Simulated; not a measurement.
## Equilibrium volume of GeAs by functional

```cif
data_structure
_symmetry_space_group_name_H-M 'P 1'
_symmetry_Int_Tables_number 1
_cell_length_a 3.9248
_cell_length_b 3.9248
_cell_length_c 3.9248
_cell_angle_alpha 123.505
_cell_angle_beta 123.505
_cell_angle_gamma 84.029
_cell_volume 40.24
loop_
_atom_site_label
_atom_site_type_symbol
_atom_site_fract_x
_atom_site_fract_y
_atom_site_fract_z
_atom_site_occupancy
Ge1 Ge 0.00000 0.00000 0.00000 1
As1 As 0.41400 0.41400 0.00000 1
```

The runs use the primitive cell with vectors (-1.857, 1.857, 2.916), (1.857, -1.857, 2.916), (1.857, 1.857, -2.916) Å, to which the k mesh refers.

The geometry is COD entry 1528444, unchecked; take it as a test cell.

All-electron LAPW, scalar-relativistic.

The runs use a Γ-centred 13×13×15 k mesh, Fermi–Dirac smearing of 0.05 eV, basis error target 1 meV/atom, no spin polarisation; this mesh doesn't keep the crystal's whole symmetry, which leaves small spurious terms.

With PBE, a Birch–Murnaghan fit over five volumes gives V0 = 21.11 Å³/atom, B0 = 67.6 GPa and B0′ = 4.66. At the listed cell (20.12 Å³/atom) the functionals give these pressures:

```tsv
functional	P (GPa)
PBE	3.61
LDA	-1.78
PBEsol	0.00
r²SCAN	1.21
```

(1) Taking the stiffness at this cell, B = B0 + B0′P = 84.4 GPa, to hold for all functionals, estimate each one's zero-pressure volume for this shape.

(2) A second LDA run at V/V(cell) = 1.04 gives -4.42 GPa. Use both LDA points to improve its estimate.

Answers

(1) Murnaghan's form from the cell, V0 = V (1 − B0′P/B)^(−1/B0′), gives LDA 19.72, PBEsol 20.12, r²SCAN 20.42 Å³/atom, against 21.11 for PBE; in length, LDA -2.2 %, PBEsol -1.6 %, r²SCAN -1.1 % from PBE. Each functional's own stiffness differs, by 20 to 30 % at times, and the shifts of volume are uncertain by as much.

(2) The mean modulus over that step is −ΔP/Δln V = 67 GPa. A Murnaghan curve with the same B0′ through both points has B0 = 82 GPa and V0 = 19.67 Å³/atom, which replaces the first estimate of 19.72.

Time and hardware: 9 timed runs behind this (inputs of 2 atoms) took 1.8 to 14 min of wall time each (median 4.1 min), on one thread (processor not recorded). The program was a development build.
